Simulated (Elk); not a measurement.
The system is ZnSe (Stilleite).

```
Se Zn
1.0
     0.00000    2.83380    2.83380
     2.83380    0.00000    2.83380
     2.83380    2.83380    0.00000
Se Zn
1 1
Direct
  0.75000 0.75000 0.75000
  0.00000 0.00000 0.00000
```

Base run:

| Quantity | Value |
| --- | --- |
| Program | Elk 11.2.3 (patched build) |
| Functional | PBEsol |
| Potentials or basis | APW+lo |
| rgkmax | 8 |
| k mesh | 8 × 8 × 8 |
| Occupations | fermi-dirac, width 0.05 eV |
| Spin | no spin polarisation |

Its results: band gap on the k mesh 1.16 eV, direct.

The run is repeated on the same cell with these changes: spin from no spin polarisation to spin-orbit coupling, no magnetisation. What comes out?

Band gap on the k mesh 1.04 eV, direct.

Spin-orbit coupling splits the band edges, which narrows the gap.

Caveats: spin-orbit coupling enters by a second variation, which tends to give splittings of heavy p shells too low and no reliable volumes (some runs).

Not every run made on this cell is shown here.

Wall times with 2 atoms in the input: PBEsol band structure, 16 s; PBEsol band structure with spin-orbit coupling, 95 s. They ran on 4 threads of Arm Neoverse V2. Launch command: `OMP_NUM_THREADS=4 elk`. This isn't a like-for-like benchmark. The hosts were shared with other jobs.
